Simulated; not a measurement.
# Elastic constants of H6PbCI3N: input and output

Computed with DFT PBEsol, scalar-relativistic, plane waves, PAW.

Launched with:
```bash
dft run input.yaml --threads 4 --pin off --max-ram 12288MiB --backend cpu --events-out ev --progress --plain --runs-dir out
```

Input (bare energies are in eV):
```yaml
crystal:
  lattice:
    - [6.3149651156, 0.0, 0.0934957871]
    - [0.0, 6.2267670637, 0.0]
    - [0.047731566, 0.0, 6.3939938873]
  atoms:
    - { symbol: H, position: [0.8320252541, 0.8551855283, 0.0237537101] }
    - { symbol: H, position: [0.9267132, 0.0, 0.7966229142] }
    - { symbol: H, position: [0.2174395283, 0.1357036478, 1.0039746723] }
    - { symbol: H, position: [0.1333850331, 0.0, 0.2149955812] }
    - { symbol: H, position: [0.2174395283, 0.8642963522, 1.0039746723] }
    - { symbol: H, position: [0.8320252541, 0.1448144717, 0.0237537101] }
    - { symbol: Pb, position: [0.4744120453, 0.5, 0.4814636635] }
    - { symbol: C, position: [0.9152795792, 0.0, 0.968264504] }
    - { symbol: I, position: [0.4296017642, 0.5, 0.9780237693] }
    - { symbol: I, position: [0.9560226212, 0.5, 0.4186442554] }
    - { symbol: I, position: [0.4119072875, 0.0, 0.5301498045] }
    - { symbol: "N", position: [0.1317549044, 0.0, 0.0520797433] }
basis:
  ecutwfc: 420
kpoints:
  mp_grid: { grid: [4, 4, 4] }
hamiltonian:
  xc: pbesol
scf:
  occupations: { method: fixed }
output:
  forces: true
  stress: true
  eigenvalues: true
  polarization: {}
elastic:
  mode: relaxed_ion
  stencil: two_point
```

From the output:
```
--- Elastic constants: 6 strain directions × 2 members + reference (group order 2) ---
  dense FFT box of the reference and of every strained cell: 45×45×45
  strains applied: 11, 22, 33, 23, 13, 12; error gains: componentwise 1.00 (the most a stress slope's error grows in a printed constant), spectral 1.00 (1 for all six strains in a standard setting)
  reference relaxed by the batch: 7 steps; max|allowed force component| 7.06e-4 eV/Å at the deck's positions, 4.00e-5 at the last accepted step, 4.00e-5 by the solve of record
  largest displacement 7.3e-4 Å; the constants are those of the deck's cell at these positions:
  atoms:
    - { symbol: H, position: [0.8320221694561494, 0.8551854255288782, 0.023663702902611473] }
    - { symbol: H, position: [0.9268188623846729, -1.0681810988000858e-20, 0.7965745239042336] }
    - { symbol: H, position: [0.217442269965148, 0.13570494936395874, 1.0040571124982758] }
    - { symbol: H, position: [0.13329153267097116, 1.0409276777850847e-20, 0.2150426047315161] }
    - { symbol: H, position: [0.217442269965148, 0.8642950506360412, 1.0040571124982758] }
    - { symbol: H, position: [0.8320221694561494, 0.14481457447112156, 0.023663702902611473] }
    - { symbol: Pb, position: [0.4744273592646002, 0.49999999999999994, 0.48144805104226907] }
    - { symbol: C, position: [0.9153018876077622, -1.1752972429787205e-20, 0.9682126346281968] }
    - { symbol: I, position: [0.42960079741061796, 0.49999999999999994, 0.9779734774068952] }
    - { symbol: I, position: [0.9560160223285546, 0.49999999999999994, 0.4186706977014192] }
    - { symbol: I, position: [0.4118820762094115, 1.362997390482184e-20, 0.5302099548552408] }
    - { symbol: N, position: [0.13173858298081376, 1.0816690875667618e-20, 0.052127425128455813] }
  C = ∂σ_k/∂η_j (tension-positive GPa; Voigt order 11 22 33 23 13 12):
        23.350      8.514      9.949     -0.000     -1.100      0.000
         8.561     29.716      4.772     -0.000      0.005      0.000
         9.962      4.772     30.047     -0.000     -1.905      0.000
         0.000      0.000      0.000      3.326     -0.000      0.945
        -1.117     -0.006     -1.888      0.000      2.620      0.000
        -0.000     -0.000     -0.000      0.960     -0.000      3.162
  reference stress σ⁰ (GPa):      0.007     -0.002     -0.002     -0.000      0.003     -0.000
  C* (energy form; C + prestress term) asymmetry max|C*_kj − C*_jk| = 3.738e-2 GPa — a small one proves nothing (zero by symmetry where the batch's group is 432, −43m or m−3m); a large one is finite-difference/SCF noise where every solve ...
  moduli (Voigt/Reuss/Hill, GPa): K = 14.40/14.00/14.20   G = 5.81/3.86/4.83   E = 13.03   ν = 0.347
  mechanically stable: yes (min eigenvalue of sym C = 2.29 GPa)
  e, the proper piezoelectric tensor (elastic.mode: relaxed_ion; C/m²; rows x y z; Voigt order 11 22 33 23 13 12):
       1.01568    0.05120    0.05011   -0.00000    0.14948   -0.00000
      -0.00000    0.00000    0.00000   -0.18120   -0.00000    0.25661
      -0.42325    0.38691    0.25667   -0.00000    0.21454   -0.00000
  ±, each entry's uncertainty from the finite density of the strings (C/m²), an estimate: the size of the correction for it that the entry includes:
       0.00994    0.00063    0.00183    0.00000    0.00474    0.00000
       0.00000    0.00000    0.00000    0.00454    0.00000    0.00467
       0.00455    0.00454    0.00209    0.00000    0.00361    0.00000
  the group's symmetry takes up to 2.0e-7 C/m² out of the measured responses: error of the strings' finite density and of the mesh across them, as far as it breaks the symmetry (raise kpoints.mp_grid and any string_points); the largest step ...
  strain η (Voigt 11):  stress-route row diagonal C_11 = 23.35 GPa, energy-path curvature d²(F+E_count+ΔE)/dδ²/Ω₀ = 23.22 GPa
         δ    σ_11 (GPa) F (eV) n_scf n_hpsi n_pw
    -2.000e-3      -0.0411      -34775.6503825       8   20480   4924   relax 12 steps, max|allowed force component| 3.88e-5 eV/Å
     2.000e-3       0.0523      -34775.6503570       8   20849   4946   relax 12 steps, max|allowed force component| 4.90e-5 eV/Å
  strain η (Voigt 22):  stress-route row diagonal C_22 = 29.72 GPa, energy-path curvature d²(F+E_count+ΔE)/dδ²/Ω₀ = 29.88 GPa
         δ    σ_22 (GPa) F (eV) n_scf n_hpsi n_pw
    -2.000e-3      -0.0621      -34775.6503389       7   19561   4928   relax 11 steps, max|allowed force component| 1.80e-5 eV/Å
     2.000e-3       0.0567      -34775.6503287       7   19525   4940   relax 11 steps, max|allowed force component| 1.76e-5 eV/Å
  strain η (Voigt 33):  stress-route row diagonal C_33 = 30.05 GPa, energy-path curvature d²(F+E_count+ΔE)/dδ²/Ω₀ = 30.14 GPa
         δ    σ_33 (GPa) F (eV) n_scf n_hpsi n_pw
    -2.000e-3      -0.0629      -34775.6503181       8   20723   4928   relax 11 steps, max|allowed force component| 2.03e-5 eV/Å
     2.000e-3       0.0573      -34775.6503432       9   21417   4948   relax 11 steps, max|allowed force component| 4.03e-5 eV/Å
  strain η (Voigt 23):  stress-route row diagonal C_44 = 3.33 GPa, energy-path curvature d²(F+E_count+ΔE)/dδ²/Ω₀ = 3.36 GPa
         δ    σ_23 (GPa) F (eV) n_scf n_hpsi n_pw
    -2.000e-3      -0.0067      -34775.6504051       8   24741   4933   relax 9 steps, max|allowed force component| 4.23e-5 eV/Å
     2.000e-3       0.0067      -34775.6504051       8   24762   4933   relax 9 steps, max|allowed force component| 4.23e-5 eV/Å
  strain η (Voigt 13):  stress-route row diagonal C_55 = 2.62 GPa, energy-path curvature d²(F+E_count+ΔE)/dδ²/Ω₀ = 2.64 GPa
         δ    σ_13 (GPa) F (eV) n_scf n_hpsi n_pw
    -2.000e-3      -0.0023      -34775.6504127       7   19929   4940   relax 10 steps, max|allowed force component| 3.14e-5 eV/Å
     2.000e-3       0.0082      -34775.6504047       6   19080   4938   relax 11 steps, max|allowed force component| 1.96e-5 eV/Å
  strain η (Voigt 12):  stress-route row diagonal C_66 = 3.16 GPa, energy-path curvature d²(F+E_count+ΔE)/dδ²/Ω₀ = 3.15 GPa
         δ    σ_12 (GPa) F (eV) n_scf n_hpsi n_pw
    -2.000e-3      -0.0063      -34775.6504260       8   25011   4934   relax 10 steps, max|allowed force component| 2.38e-5 eV/Å
     2.000e-3       0.0063      -34775.6504260       8   25060   4934   relax 10 steps, max|allowed force component| 2.38e-5 eV/Å
--- Formal polarisation (Berry phase): one branch of a lattice of values; only differences between neighbouring runs are physical ---
  axis mesh electronic ionic p = total spread (rad) least overlap resolved gap  δp at fixed H ≤   (phases in cycles; p mod 1; gap in eV; gap and δp judge the states as solved, not the mesh's step, its ...
  b1    4×4×4          -0.32987213    44.67840400    44.34853187      0.102744         0.8035        1.6684           1.5e-5
  b2    4×4×4           0.00000000    26.00000000    26.00000000      0.000000         0.8020        1.6684           1.3e-5
  b3    4×4×4          -0.59202454    46.69733935    46.10531481      0.061084         0.8275        1.6684           1.3e-5
  quantum along a1:   0.02512238 e/Å² =    40.250488 µC/cm²
  quantum along a2:   0.02476879 e/Å² =    39.683980 µC/cm²
  quantum along a3:   0.02543469 e/Å² =    40.750873 µC/cm²
  P = (  1.12277237,   0.64398860,   1.18913545) e/Å² = ( 1798.879660,  1031.783484,  1905.205040) µC/cm²  (mod the quanta)
```

The run took 29 min on 4 threads of Arm Neoverse V1, with other jobs on the host, peak memory 0.96 GiB.

Spin–orbit coupling is left out, which matters for heavy elements.